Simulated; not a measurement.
HfH$_{2}$: a sublattice moved along a line

These are results of DFT r2SCAN, scalar-relativistic, plane waves, PAW, not measurements. Cutoff 500 eV, Γ-centred 20×20×20 k-points, Gaussian smearing of 0.15 eV. Spin–orbit coupling is left out, which can shift energies with elements as heavy as these. No spin polarisation. Energies are free energies at this smearing, counted from the undisturbed cell; pressure is positive in compression.

The starting cell (as given, not relaxed at this level; it stands at -2.9 GPa, and it needn't be the usual structure):

```
Hf H
1.0
    -1.73900    1.73900    2.18050
     1.73900   -1.73900    2.18050
     1.73900    1.73900   -2.18050
Hf H
1 2
Direct
  0.00000 0.00000 0.00000
  0.75000 0.25000 0.50000
  0.25000 0.75000 0.50000
```

Every Hf atom is moved by x along the Cartesian unit vector (-0.847, 0.000, -0.531); the cell and all other atoms stay fixed. The cell is metallic on the mesh throughout.

```
  x (Å)  ΔE (meV/cell) force along x on the moved atoms (eV/Å) pressure (GPa)
-0.2000          166.1                                     1.77            -0.5
-0.1000           39.4                                     0.80            -2.3
 0.0000            0.0                                     0.00            -2.9
 0.1500           90.7                                    -1.26            -1.5
```

Time and hardware: 4 of the runs behind this (r2SCAN single point; inputs of 3 atoms) took 36 s to 2.6 min of wall time each, on one thread of Arm Neoverse V2. Launch command: `dft run input.yaml --threads 1 --pin off --max-ram 2560MiB --backend cpu --events-out ev --progress --plain --runs-dir out`. The hosts were shared with other jobs. The program was a development build.
